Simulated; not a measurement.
PbF2 with a Pb vacancy: Gradients around a point defect

Defect: a Pb vacancy, cell charge -2, 23 atoms; a supercell of PbF2 (space group Pnma) built from a structure deposited in the COD, with the ions relaxed around the defect (PBE).

Space group Cm (No. 8); a = 12.8538, b = 7.7820, c = 9.9805 Å, β = 130.09°.

```csv
site,Wyckoff,site symmetry,x,y,z
Pb1,2a,m,0.4472,0.0000,0.8925
Pb2,4b,1,0.3007,0.2491,0.1040
Pb4,4b,1,0.6902,0.7461,0.3899
Pb6,2a,m,0.0430,0.0000,0.6141
Pb7,2a,m,0.0756,0.5000,0.6320
F8,2a,m,0.2648,0.0000,0.9272
F9,2a,m,0.2810,0.5000,0.9394
F10,4b,1,0.4806,0.7725,0.0751
F12,4b,1,0.9091,0.7539,0.4337
F14,2a,m,0.8246,0.0000,0.5610
F15,2a,m,0.8401,0.5000,0.5657
F16,2a,m,0.6915,0.0000,0.1553
F17,2a,m,0.2140,0.0000,0.1733
F18,4b,1,0.5691,0.2220,0.8273
F20,4b,1,0.2033,0.2310,0.6463
F22,2a,m,0.0289,0.0000,0.3429
F23,2a,m,0.5378,0.0000,0.3471
```

One atom of each set is listed; the run and its k-mesh use a cell of 23 atoms with edges of 8.57, 9.98, 7.51 Å.

The vacancy sits at fractional position (0.9455, 0.0000, 0.8970).

Computed with an electronic-structure code: DFT, PBE, plane waves and PAW, scalar-relativistic, 420 eV cutoff, Γ-centred 3×3×3 k-points, Fermi–Dirac smearing 0.01 eV, cell charge -2.

V_zz is the principal component of the electric field gradient with the largest magnitude, and η = (V_xx − V_yy)/V_zz.

The last gradient column comes from a run on the pure host: its own cell of 12 atoms at the same lattice, PBE, 4×7×4 k-points, ions relaxed with PBE. Small differences can come from the two k-meshes. Its pressure is 3 GPa.

Q: List the sites by distance from the defect with their parameters.

A: The run is not spin-polarised.

| site | atoms alike | distance (Å) | to the next image (Å) | V_zz (10²¹ V/m²) | η | V_zz (η) in the pure host |
| --- | --- | --- | --- | --- | --- | --- |
| F9 | 1 | 2.41 | 5.62 | -4.71 | 0.37 | -1.87 (0.54) |
| F10 | 2 | 2.61 | 5.86 | -4.43 | 0.91 | -1.87 (0.54) |
| F14 | 1 | 2.64 | 6.42 | -3.33 | 0.28 | -1.87 (0.54) |
| F17 | 1 | 2.69 | 6.49 | -5.12 | 0.24 | -0.94 (0.98) |
| F18 | 2 | 3.02 | 4.75 | -2.56 | 0.52 | -0.94 (0.98) |
| F20 | 2 | 3.21 | 5.58 | -2.59 | 0.63 | -0.94 (0.98) |
| Pb7 | 1 | 3.66 | 5.53 | -9.78 | 0.58 | -3.96 (0.59) |
| Pb6 | 1 | 3.76 | 5.57 | 8.48 | 0.31 | -3.96 (0.59) |
| F22 | 1 | 3.85 | 6.02 | -1.56 | 0.30 | -0.94 (0.98) |
| Pb1 | 1 | 3.89 | 3.89 | -11.50 | 0.75 | -3.96 (0.59) |
| F8 | 1 | 3.92 | 4.64 | -1.71 | 0.23 | -1.87 (0.54) |
| Pb2 | 2 | 4.06 | 4.09 | -7.45 | 0.34 | -3.96 (0.59) |
| Pb4 | 2 | 4.22 | 4.35 | -5.31 | 0.58 | -3.96 (0.59) |
| F12 | 2 | 4.74 | 5.20 | 1.47 | 0.72 | -1.87 (0.54) |

The nearest sites are listed, then the nearest (where missing) and the farthest of each element: 14 of 17 sites, with |V_zz| up to 2.35 on the others.

Against the pure host, among the host's own atoms, the gradient tensor moves most on Pb6 at 3.76 Å, by 9.44 along its most changed direction (V_zz from -3.96 to 8.48, now along another axis); on F12, the farthest listed (4.74 Å), it moves by 0.96. On F10, F17, F18, Pb6, Pb2 and F12 the largest value lies along another axis than in the host, so the two V_zz can't be compared directly.

The defect repeats with the cell of 23 atoms, so it feels its images. Pb1, Pb2, Pb4 and F12 lie about as near to a second image as to the first, so V_zz and η there (zeros too) aren't those beside a lone defect. A uniform background compensates the cell's charge. Spin–orbit coupling is left out, which by the program's warning shifts gradients at and beside heavy atoms such as Pb by some per cent, and by up to a factor of two. Where η is near 1 the sign of V_zz means little.

Cost: of two timed runs behind this (inputs of 12 to 23 atoms), the shorter took 2.9 min of wall time and the longer 4.4 min, on one thread of Arm Neoverse V2 or Intel Xeon Platinum 8488C (Sapphire Rapids). Launch command: `dft run input.yaml --threads 1 --pin off --max-ram 3072MiB --backend cpu --events-out ev --progress --plain --runs-dir out`. The machines were shared, and the program was a development build.
